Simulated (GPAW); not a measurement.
Crystal: TaF3.

```
CELL_PARAMETERS angstrom
3.90120 0.00000 0.00000
0.00000 3.90120 0.00000
0.00000 0.00000 3.90120
ATOMIC_POSITIONS crystal
Ta 0.00000 0.00000 0.00000
F 0.00000 0.00000 0.50000
F 0.00000 0.50000 0.00000
F 0.50000 0.00000 0.00000
```

| Item | Value |
| --- | --- |
| Program | GPAW 26.7.0 |
| Task | relaxation of cell and atoms |
| Functional | PBEsol |
| Potentials or basis | PAW data sets generated in the run's folder for this functional |
| Cutoff | 800 eV |
| Basis | pw |
| k mesh | 5 × 5 × 5 |
| Occupations | fermi-dirac, width 0.05 eV |
| Spin | no spin polarisation |

At the start: pressure 19.2 GPa; volume 14.84 Å³/atom.

Question: How do energy, volume and symmetry change on relaxing?

Answer: Over 5 steps the energy falls by 119.3 meV/atom and the volume is 16.74 Å³/atom (+12.7 %); space group Pm-3m (No. 221, to 0.05 Å).

The path:
| step | energy change (eV) | largest force (eV/Å) | pressure (GPa) | volume (Å³) |
| --- | --- | --- | --- | --- |
| 1 | 0.0000 | 0.0000 | 19.20 | 59.37 |
| 2 | -0.1351 | 0.0000 | 15.46 | 60.52 |
| 3 | -0.4647 | 0.0000 | 1.71 | 66.04 |
| 4 | -0.4768 | 0.0000 | 0.21 | 66.83 |
| 5 | -0.4774 | 0.0000 | 0.01 | 66.94 |

Final structure:
```xyz
4
Lattice="4.0604 0.0000 0.0000 0.0000 4.0604 0.0000 0.0000 0.0000 4.0604" Properties=species:S:1:pos:R:3 pbc="T T T"
Ta    0.0000    0.0000    0.0000
F     0.0000    0.0000    2.0302
F     0.0000    2.0302    0.0000
F     2.0302    0.0000    0.0000
```

Caveat: the real-space grid changes only in steps as the cell moves.

Cost: the PBEsol cell relaxation behind this (4 atoms in its input) needed 95 s of wall time on one thread of Arm Neoverse V1. The host was shared with other jobs.
